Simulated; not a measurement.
Input of a run:

The input input.yaml:

```yaml
crystal:
  lattice:
    - [4.0763099881, 0.0, 0.0]
    - [-2.0381549941, 3.5301880034, 0.0]
    - [0.0, 0.0, 7.351467]
  atoms:
    - { symbol: Sr, position: [0.0, 0.0, 0.0] }
    - { symbol: As, position: [0.3333333333, 0.6666666667, 0.282043] }
    - { symbol: As, position: [0.6666666667, 0.3333333333, 0.717957] }
    - { symbol: Mn, position: [0.3333333333, 0.6666666667, 0.612317] }
    - { symbol: Mn, position: [0.6666666667, 0.3333333333, 0.387683] }
hamiltonian:
  xc: pbesol
  pseudopotentials: { kind: paw }
kpoints:
  mp_grid: { grid: [8, 8, 4] }
scf:
  occupations: { method: fermi_dirac, width: 0.05 }
output:
  forces: true
  stress: true
  eigenvalues: true
```

Potentials or basis: built-in PAW.

Launch:

```console
$ dft run input.yaml --threads 2 --pin off --max-ram 5632MiB --backend cpu --events-out ev --progress --plain --runs-dir out
```

**Question.** Estimate the pressure.

**Answer.** -11.4 GPa.

**Question.** What does it give for the band gap on the k mesh?

**Answer.** None (metal or under the smearing width).

Forces on the atoms (eV/Å):
```
Sr   0.000  0.000  0.000
As   0.000  0.000  1.437
As   0.000  0.000 -1.437
Mn   0.000  0.000 -0.869
Mn   0.000  0.000  0.869
```

Caveat: the PAW data sets come from PBE, with cores solved anew for the run's functional, which leaves a small shift of forces and pressure; forces of over 1 eV/Å show positions far from the minimum, so gaps and moduli don't describe the material at rest. Spin polarisation is off, so any magnetic state and its effect on volume and gap are missing.
